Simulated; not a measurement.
## Ti3Sn under changes of volume

One of the cells (18.054 Å³/atom); the others are scaled copies at fixed shape and fractional positions:

```
Sn Ti
1.0
     0.00000    3.30520    3.30520
     3.30520    0.00000    3.30520
     3.30520    3.30520    0.00000
Sn Ti
1 3
Cartesian
  3.3052 3.3052 3.3052
  0.0000 0.0000 0.0000
  1.6526 1.6526 1.6526
  4.9578 4.9578 4.9578
```

Measurements of this composition are mostly on another form, of space group No. 194.

- Program: an electronic-structure code
- Functional: PBEsol
- Potentials or basis: built-in PAW
- Cutoff: 420 eV (not typed: the program's choice for these potentials)
- k mesh: 7 × 7 × 7
- Occupations: fermi-dirac, width 0.05 eV
- Spin: no spin polarisation

```csv
volume (Å³/atom),energy over the lowest point (meV/atom),pressure (GPa)
16.970,1.49,2.1
17.331,0.00,-0.6
17.693,4.26,-3.0
18.054,13.70,-5.2
18.415,27.80,-7.2
18.776,?,?
19.137,68.11,-10.5
```

Question: What does the run at 18.776 Å³/atom give?

Answer: Energy over the lowest point 46.07 meV/atom; pressure -8.9 GPa.

Worked out: A Birch-Murnaghan fit of order 3 (a polynomial in V^(-2/3)) to the other rows has its minimum at 17.24 Å³/atom with B0 = V·E''(V) = 125 GPa and B' = 4.1. It gives 46.07 meV/atom at 18.776 Å³/atom, against the run's 46.07, and -dE/dV = -9.0 GPa, against -8.9.

Energies are extrapolated to zero smearing.

Caveats: the PAW data sets come from PBE, with cores solved anew for the run's functional, which leaves a small shift of forces and pressure.

Cost: 7 timed runs behind this (PBEsol single point; inputs of 4 atoms) took 1.7 to 2.4 s of wall time each (median 1.9 s), on one thread of Intel Xeon at 2.3 GHz. Launch command: `dft run input.yaml --threads 1 --pin off --max-ram 3584MiB --backend cpu --events-out ev --progress --plain --runs-dir out`. The hosts were shared, and the program was a development build.
